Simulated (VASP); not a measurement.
Here is a VASP 6.6.1 calculation.

File INCAR:

```
PREC     = Accurate       # precision mode
ENCUT    = 520            # plane-wave cutoff, eV
EDIFF    = 1E-6           # SCF threshold, eV
ISMEAR   = 0              # smearing method
SIGMA    = 0.1            # smearing width, eV
LREAL    = False          # projectors in reciprocal space
LASPH    = True           # aspherical terms in the spheres
NELM     = 100            # most SCF steps
ALGO     = Fast           # electronic algorithm
ISIF     = 2              # what is computed and relaxed
LWAVE    = False          # write WAVECAR
LCHARG   = False          # write CHGCAR
LDIPOL   = True         
IDIPOL   = 3            
DIPOL    = 0.5 0.5 0.505
GGA      = PS             # functional
NBANDS   = 26             # bands
```

File KPOINTS:

```
regular mesh
0
Gamma
  9 9 1
```

Contents of POSCAR:

```
Sc3H2
1.0
    3.2186815774      0.0000000000      0.0000000000
   -1.6093407887      2.7874600127      0.0000000000
    0.0000000000      0.0000000000     24.2560850061
Sc H
3 2
Direct
    0.6666666667      0.3333333333      0.3504275318
    0.3366240773      0.6660625976      0.4579886576
    0.0043993280     -0.0007820820      0.5664764694
   -0.3291072967      0.3325622264      0.6062559028
   -0.6624067973     -0.3340854059      0.5415483528
```

Potentials or basis: VASP PAW PBE potentials, release 64 (Sc_sv, H).

The run is started by

```console
$ cat potpaw_PBE.64/Sc_sv/POTCAR potpaw_PBE.64/H/POTCAR > POTCAR
$ mpirun -np 1 vasp_std > vasp.out
```

**Question.** Predict the largest force.

**Answer.** 0.018 eV/Å.

**Question.** Estimate the band gap on the k mesh.

**Answer.** None (metal or under the smearing width).

Forces in eV/Å, atoms in the order of the input:
```
Sc   0.008 -0.001 -0.006
Sc  -0.004  0.001 -0.017
Sc  -0.006  0.001  0.017
H    0.001  0.000  0.010
H    0.001  0.000 -0.004
```

Caveat: the PAW data sets were made with another functional, which shifts forces and pressure a little.

Timing: the PBEsol single point behind this (5 atoms in its input) took 8.8 min on one MPI rank of AMD EPYC 7R13 (Zen 3). The host was shared, so the time is rough.
